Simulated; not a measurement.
## cotunnite-structured ThS2

Level of theory: DFT, r²SCAN, scalar-relativistic, no spin polarisation; plane waves to 500 eV with PAW datasets, 4×6×4 k-mesh, Gaussian smearing of 0.05 eV; PAW files: the program's generated set soft_2.

Space group Pnma (No. 62). a = 7.289 Å, b = 4.310 Å, c = 8.646 Å, α = 90.00°, β = 90.00°, γ = 90.00°
| atom | site | symmetry | x | y | z |
| --- | --- | --- | --- | --- | --- |
| Th | 4c | .m. | 0.7501 | 0.2500 | 0.6163 |
| S | 4c | .m. | 0.6395 | 0.2500 | 0.9287 |
| S | 4c | .m. | 0.5273 | 0.2500 | 0.3354 |

The start was a prototype's sites filled with these elements; the Crystallography Open Database holds the compound in this structure.

The run used a cell of 12 atoms; the mesh refers to it.

```json
{
  "Volume": "22.63 Å³/atom",
  "Band gap": "1.42 eV",
  "Smallest direct gap": "1.42 eV",
  "f electrons (orthogonalised atomic orbitals)": "Th 0.65",
  "Formation energy from the elements (0 K, uncorrected)": "-2.30 eV/atom",
  "Bulk modulus (Birch–Murnaghan)": "95 GPa",
  "Shear modulus (Hill)": "37 GPa",
  "Young's modulus": "99 GPa",
  "Poisson's ratio": "0.33",
  "Elastically stable": "yes"
}
```

Within 0.6 eV of the edges the projected states are 87 % S 3p at the top of the valence band and 49 % Th 6d at the bottom of the conduction band. The conduction edge mixes several shells, so no single label fits the gap.

Formal charges Th⁴⁺, S²⁻ balance and leave closed shells on every ion, so a band insulator is expected, and the gap is 1.42 eV.

**What was measured.** A cell as deposited of orthorhombic ThS2 (space group Pnma), temperature not stated, from the Crystallography Open Database (1984), has axes, shortest first, 4.273, 7.267, 8.615 Å and 22.29 Å³/atom.

**Comparison.** The computed cell (4.310, 7.289, 8.646 Å, 22.63 Å³/atom) differs from the database's by +1.5 % in volume, about +0.5 % in length. The static lattice lacks zero-point motion and thermal expansion, roughly 0.6 to 1.5 % in volume at 300 K (room temperature assumed) by Grüneisen's rule, γ·3k_BT/(B0·V0) with γ of 1 to 2.5, so this level's own overestimate is larger than the figure, nearer 2.1 to 3.0 %. Spin–orbit coupling, left out, also moves the volume of such heavy elements' compounds.

Kohn–Sham gaps of semilocal functionals lie under measured ones, often by a third or more. Scalar-relativistic only: spin–orbit splittings of the heavy atoms' levels are missing.

Wall times with 12 atoms in the input, where recorded: r2SCAN single point, 34 s; r2SCAN fixed-volume relaxation (5 runs), 41 to 64 s each; r2SCAN elastic-constant run, 8.2 min. They ran on 8 threads (processor not recorded). Each time covers all that its run computed. The program was a development build.
